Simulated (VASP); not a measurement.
# HfO2 (Fm-3m) in VASP: notebook

Runs on HfO2. Level: PBE. Tasks: relaxation of cell and atoms.

Everything below comes from runs of VASP 6.6.1. Logs are shortened: lines on timing, memory, paths and dates and some standing lists are left out, and cuts for length are marked.

## 1. The crystal as given

Symmetry: Fm-3m, No. 225, cubic system. Conventional cell: a = 5.115 Å, b = 5.115 Å, c = 5.115 Å, α = 90.00°, β = 90.00°, γ = 90.00°. Hf (site symmetry m-3m) has 8 O at 2.21 Å as nearest neighbours. O (site symmetry -43m) has 4 Hf at 2.21 Å as nearest neighbours.

Measurements of this composition are mostly on another form, of space group No. 14.

## 2. Relaxation of cell and atoms, PBE

Contents of INCAR:

```
SYSTEM = HfO2
  PREC = Accurate
  ENCUT = 520
  EDIFF = 1E-7
  ISMEAR = 0
  SIGMA = 0.02
  LREAL = .FALSE.
  LASPH = .TRUE.
  NELM = 100
  ALGO = Normal
  ISIF = 3
  LWAVE = .FALSE.
  LCHARG = .FALSE.
  GGA = PE
  IBRION = 2
  NSW = 80
  EDIFFG = -0.002
```

Contents of KPOINTS:

```
regular mesh
0
G
  6 6 6
  0 0 0
```

Contents of POSCAR:

```
HfO2
1.0
    0.0000000000      2.5575000000      2.5575000000
    2.5575000000      0.0000000000      2.5575000000
    2.5575000000      2.5575000000      0.0000000000
Hf O
1 2
Direct
    0.0000000000      0.0000000000      0.0000000000
    0.2500000000      0.2500000000      0.2500000000
    0.7500000000      0.7500000000      0.7500000000
```

Potentials or basis: VASP PAW PBE potentials, release 64 (Hf_pv, O).

Run with:

```
> cat potpaw_PBE.64/Hf_pv/POTCAR potpaw_PBE.64/O/POTCAR > POTCAR
> mpirun -np 1 vasp_std > vasp.out
```

OUTCAR:

```text
SYSTEM = HfO2
   PREC = Accurate
   ENCUT = 520
   EDIFF = 1E-7
   ISMEAR = 0
   LREAL = .FALSE.
   LASPH = .TRUE.
   NELM = 100
   ISIF = 3
   GGA = PE
   IBRION = 2
   NSW = 80
   EDIFFG = -0.002

 ion  position               nearest neighbor table
   1  0.000  0.000  0.000-   3 2.21   3 2.21   3 2.21   2 2.21   3 2.21   2 2.21   2 2.21   2 2.21

   2  0.250  0.250  0.250-   1 2.21   1 2.21   1 2.21   1 2.21
   3  0.750  0.750  0.750-   1 2.21   1 2.21   1 2.21   1 2.21

  LATTYP: Found a face centered cubic cell.
 ALAT       =     5.1150000000

  Lattice vectors:

 A1 = (   0.0000000000,   2.5575000000,   2.5575000000)
 A2 = (   2.5575000000,   0.0000000000,   2.5575000000)
 A3 = (   2.5575000000,   2.5575000000,   0.0000000000)

Analysis of symmetry for initial positions (statically):
=====================================================================
 Subroutine PRICEL returns:
 Original cell was already a primitive cell.

 Routine SETGRP: Setting up the symmetry group for a
 face centered cubic supercell.

 Subroutine GETGRP returns: Found 48 space group operations
 (whereof 48 operations were pure point group operations)
 out of a pool of 48 trial point group operations.

The static configuration has the point symmetry O_h .

Analysis of symmetry for dynamics (positions and initial velocities):
=====================================================================
 Subroutine PRICEL returns:
 Original cell was already a primitive cell.

 Routine SETGRP: Setting up the symmetry group for a
 face centered cubic supercell.

 Subroutine GETGRP returns: Found 48 space group operations
 (whereof 48 operations were pure point group operations)
 out of a pool of 48 trial point group operations.

The dynamic configuration has the point symmetry O_h .

 Subroutine INISYM returns: Found 48 space group operations
 (whereof 48 operations are pure point group operations),
 and found     1 'primitive' translations

----------------------------------------------------------------------------------------

                                     Primitive cell

  volume of cell :      33.4562

  direct lattice vectors                    reciprocal lattice vectors
     0.000000000  2.557500000  2.557500000    -0.195503421  0.195503421  0.195503421
     2.557500000  0.000000000  2.557500000     0.195503421 -0.195503421  0.195503421
     2.557500000  2.557500000  0.000000000     0.195503421  0.195503421 -0.195503421

[... 72 lines left out ...]
   LSORBIT =      F    spin-orbit coupling
   LASPH  =      T    aspherical Exc in radial PAW
   ENCUT  =  520.0 eV  38.22 Ry    6.18 a.u.   6.72  6.72  6.72*2*pi/ulx,y,z
   NELM   =    100;   NELMIN=  2; NELMDL= -5     # of ELM steps
   EDIFF  = 0.1E-06   stopping-criterion for ELM
   LREAL  =      F    real-space projection
   EDIFFG = -.2E-02   stopping-criterion for IOM
   NSW    =     80    number of steps for IOM
   IBRION =      2    ionic relax: 0-MD 1-quasi-New 2-CG
   NFREE  =      1    steps in history (QN), initial steepest desc. (CG)
   ISIF   =      3    stress and relaxation
   ISYM   =      2    0-nonsym 1-usesym 2-fastsym
   POTIM  = 0.5000    time-step for ionic-motion
   TEBEG  =    0.0;   TEEND  =   0.0 temperature during run
   PSTRESS=    0.0 pullay stress
   NELECT =      22.0000    total number of electrons
   NUPDOWN=      -1.0000    fix difference up-down
   EMIN   =  10.00;   EMAX   =-10.00  energy-range for DOS
   EFERMI =   0.00;   METHOD = LEGACY
   ISMEAR =     0;   SIGMA  =   0.02  broadening in eV -4-tet -1-fermi 0-gaus
   EFERMI_NEDOS =   21; number of points for ismear=-14 and -15
   IALGO  =     38    algorithm
   IMIX   =      4    mixing-type and parameters
     AMIX     =   0.40;   BMIX     =  1.00
     AMIX_MAG =   1.60;   BMIX_MAG =  1.00
  volume/ion in A,a.u.               =      11.15        75.26
  Fermi-wavevector in a.u.,A,eV,Ry     =   1.423607  2.690227 27.574337  2.026657
  Thomas-Fermi vector in A             =   2.544186
   LORBIT       =      0    0 simple, 1 ext, 2 COOP (PROOUT), +10 PAW based schemes
   GGA     = PE    functional components
   LHFCALC =     F    Hartree Fock is set to
   AEXX    =    0.0000 exact exchange contribution
   IVDW    =     0    specifies the selected vdW correction
   LEPSILON=     F    determine dielectric tensor
   LRPA    =     F    only Hartree local field effects (RPA)
 conjugate gradient relaxation of ions
 non-spin polarized calculation
 Gauss-broadening in eV      SIGMA  =   0.02
  energy-cutoff  :      520.00
  volume of cell :       33.46
 maximum number of plane-waves:       934
   NGX = 13   NGY = 13   NGZ = 13

--------------------------------------- Ionic step        1  -------------------------------------------

 number of electron      21.9999993 magnetization

 Free energy of the ion-electron system (eV)
  ---------------------------------------------------
  ext. energy  EPLUGINS =         0.00000000
  ---------------------------------------------------
  free energy    TOTEN  =       -30.23360527 eV

  energy without entropy =      -30.23360527  energy(sigma->0) =      -30.23360527

------------------------ aborting loop because EDIFF is reached ----------------------------------------

  FORCE on cell =-STRESS in cart. coord.  units (eV):
  Direction    XX          YY          ZZ          XY          YZ          ZX
  --------------------------------------------------------------------------------------
  -------------------------------------------------------------------------------------
  Total       -1.2525423     -1.2525423     -1.2525423     -0.0000000      0.0000000     -0.0000000
  in kB      -59.9827053    -59.9827053    -59.9827053     -0.0000000      0.0000000     -0.0000000
  external PRESSURE =     -59.9827053 kB  Pullay stress =       0.0000000 kB
[... 172 lines left out ...]
--------------------------------------- Ionic step        6  -------------------------------------------

 number of electron      21.9999991 magnetization

 Free energy of the ion-electron system (eV)
  ---------------------------------------------------
  ext. energy  EPLUGINS =         0.00000000
  ---------------------------------------------------
  free energy    TOTEN  =       -30.24948415 eV

  energy without entropy =      -30.24948415  energy(sigma->0) =      -30.24948415

 E-fermi :   4.3947     XC(G=0): -11.8309

 val. band max:        4.2669957667   @ k =   0.5000   0.5000   0.0000
 cond. band min:       8.0647278756   @ k =   0.5000   0.5000   0.0000
 fundamental gap:      3.7977321089
 Fermi energy:         4.3947188348

 k-point     1 :       0.0000    0.0000    0.0000
  band No.  band energies     occupation
      1     -25.4267      2.00000
      2     -25.4267      2.00000
      3     -25.4267      2.00000
      4     -14.4565      2.00000
      5     -11.4303      2.00000
      6      -1.0666      2.00000
      7      -1.0666      2.00000
      8      -1.0666      2.00000
      9       3.6609      2.00000
     10       3.6609      2.00000
     11       3.6609      2.00000
     12       8.1444      0.00000
     13       8.1444      0.00000
     14      10.0927      0.00000
[... 299 lines left out ...]
  FREE ENERGIE OF THE ION-ELECTRON SYSTEM (eV)
  ---------------------------------------------------
  free  energy   TOTEN  =       -30.2494841469 eV

  energy  without entropy=      -30.2494841469  energy(sigma->0) =      -30.24948415

 reached required accuracy - stopping structural energy minimisation
```

Run time: 26 s. Hardware: 1 thread of Intel Xeon Platinum 8488C (Sapphire Rapids), shared host; peak memory 0.16 GiB.

What came out:

| Property | Result |
| --- | --- |
| Free energy | -30.2495 eV |
| Relaxed volume | 10.88 Å³/atom |
| Relaxed cell | a = 3.587 Å, b = 3.587 Å, c = 3.587 Å, α = 60.00°, β = 60.00°, γ = 60.00° |
| Space group after relaxing (to 0.05 Å) | Fm-3m (No. 225) |
| Energy gained by relaxing | 5.3 meV/atom |
| Ionic steps | 6 |
| Pressure after relaxing | 0.0 GPa |
| Band gap on the k mesh | 3.80 eV, direct |

Step by step:
| step | energy change (eV) | largest force (eV/Å) | pressure (GPa) | volume (Å³) |
| --- | --- | --- | --- | --- |
| 1 | 0.0000 | 0.0000 | -6.00 | 33.46 |
| 2 | 0.0181 | 0.0000 | 9.77 | 31.48 |
| 3 | -0.0159 | 0.0000 | -0.05 | 32.63 |
| 4 | -0.0159 | 0.0000 | 0.08 | 32.62 |
| 5 | -0.0159 | 0.0000 | -0.09 | 32.64 |
| 6 | -0.0159 | 0.0000 | 0.00 | 32.63 |

Final structure:
```
CELL_PARAMETERS angstrom
0.00000 2.53620 2.53620
2.53620 0.00000 2.53620
2.53620 2.53620 0.00000
ATOMIC_POSITIONS crystal
Hf 0.00000 0.00000 0.00000
O 0.25000 0.25000 0.25000
O 0.75000 0.75000 0.75000
```

Caveat: spin-orbit coupling is left out, which moves the levels of the heavy elements.

## 3. Relaxation of cell and atoms, PBE

This run uses another cell than the first one, of 10.88 Å³/atom, 0.975 times its volume.

INCAR is that of step 2.

KPOINTS is that of step 2.

Contents of POSCAR:

```
HfO2                                    
1.0
    0.0000000000      2.5361993366      2.5361993366
    2.5361993366      0.0000000000      2.5361993366
    2.5361993366      2.5361993366      0.0000000000
  Hf              O             
     1     2
Direct
     1.0000000000000000    0.0000000000000000    0.0000000000000000
     0.2500000000000000    0.2500000000000000    0.2500000000000000
     0.7500000000000000    0.7500000000000000    0.7500000000000000
```

Potentials or basis: VASP PAW PBE potentials, release 64 (Hf_pv, O).

Run with:

```
> cat potpaw_PBE.64/Hf_pv/POTCAR potpaw_PBE.64/O/POTCAR > POTCAR
> mpirun -np 1 vasp_std > vasp.out
```

Run time: 7.4 s. Hardware: 1 thread of Intel Xeon Platinum 8488C (Sapphire Rapids), shared host; peak memory 0.15 GiB.

The run converged. Its results:

| Item | Value |
| --- | --- |
| Free energy | -30.2481 eV |
| Pressure after relaxing | 0.0 GPa |
| Band gap on the k mesh | 3.80 eV, direct |

Final structure:
```
Hf O
1.0
     0.00000    2.53620    2.53620
     2.53620    0.00000    2.53620
     2.53620    2.53620    0.00000
Hf O
1 2
Cartesian
  0.0000 0.0000 0.0000
  1.2681 1.2681 1.2681
  3.8043 3.8043 3.8043
```

Levels at points of the mesh, in eV from the valence-band top:
```
           k point  band 8  band 9  band 10  band 11  band 12  band 13  band 14  band 15
(0.00, 0.00, 0.00)   -5.33   -0.61    -0.61    -0.61     3.88     3.88     5.83    10.40
(0.50, 0.00, 0.00)   -3.04   -2.72    -1.83    -1.83     4.60     4.60     6.97     9.06
(0.50, 0.50, 0.00)   -3.46   -1.52    -1.52     0.00     3.80     5.50     6.62     8.15
```

Caveat: the relaxation stopped at its first step, so nothing moved; spin-orbit coupling is left out, which moves the levels of the heavy elements. A k mesh can miss the band edges.
